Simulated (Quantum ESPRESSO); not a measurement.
A run of Quantum ESPRESSO 7.5 is set up as follows.

Contents of pw.in:

```
&CONTROL
  calculation = 'vc-relax'
  prefix = 'pwscf'
  outdir = './tmp'
  pseudo_dir = './pseudo'
  tprnfor = .true.
  tstress = .true.
  disk_io = 'low'
  nstep = 40
  forc_conv_thr = 0.0004
  etot_conv_thr = 1d-05
/
&SYSTEM
  ibrav = 0
  nat = 3
  ntyp = 2
  ecutwfc = 80
  nbnd = 30
  occupations = 'smearing'
  smearing = 'fd'
  degauss = 0.00367493
/
&ELECTRONS
  conv_thr = 6d-10
  electron_maxstep = 120
  mixing_beta = 0.5
/
&IONS
  ion_dynamics = 'bfgs'
/
&CELL
  cell_dynamics = 'bfgs'
  press = 0
  press_conv_thr = 0.3
/
ATOMIC_SPECIES
Mo    95.9500 Mo.upf
Ge    72.6300 Ge.upf
CELL_PARAMETERS angstrom
  -1.6600964644    1.6600964644    4.0931896642
   1.6600964644   -1.6600964644    4.0931896642
   1.6600964644    1.6600964644   -4.0931896642
ATOMIC_POSITIONS crystal
Mo     0.0000000000    0.0000000000    0.0000000000
Ge     0.3383257100    0.3383257100    0.0000000000
Ge     0.6616742900    0.6616742900    0.0000000000
K_POINTS automatic
8 8 8 0 0 0
```

Potentials or basis: PseudoDojo 0.4.1 SR PBEsol standard.

Command:

```bash
$ OMP_NUM_THREADS=1 mpirun -n 2 pw.x -nk 2 -in pw.in > pw.out
```

Question: What does it give for the relaxed cell?

Answer: a = 4.710 Å, b = 4.710 Å, c = 4.710 Å, α = 138.99°, β = 138.99°, γ = 59.39°.

Question: Predict the space group after relaxing (to 0.05 Å).

Answer: I4/mmm (No. 139).

Final structure:
```cif
data_structure
_symmetry_space_group_name_H-M 'P 1'
_symmetry_Int_Tables_number 1
_cell_length_a 4.7104
_cell_length_b 4.7104
_cell_length_c 4.7104
_cell_angle_alpha 138.991
_cell_angle_beta 138.991
_cell_angle_gamma 59.389
_cell_volume 44.56
loop_
_atom_site_label
_atom_site_type_symbol
_atom_site_fract_x
_atom_site_fract_y
_atom_site_fract_z
_atom_site_occupancy
Mo1 Mo 0.00000 0.00000 0.00000 1
Ge1 Ge 0.33797 0.33797 0.00000 1
Ge2 Ge 0.66203 0.66203 0.00000 1
```

Caveat: the k mesh is coarse.

Run time: the PBEsol cell relaxation behind this (3 atoms in its input) took 8 min on 2 MPI ranks of Arm Neoverse V2. The host was shared with other jobs, which can slow a run.
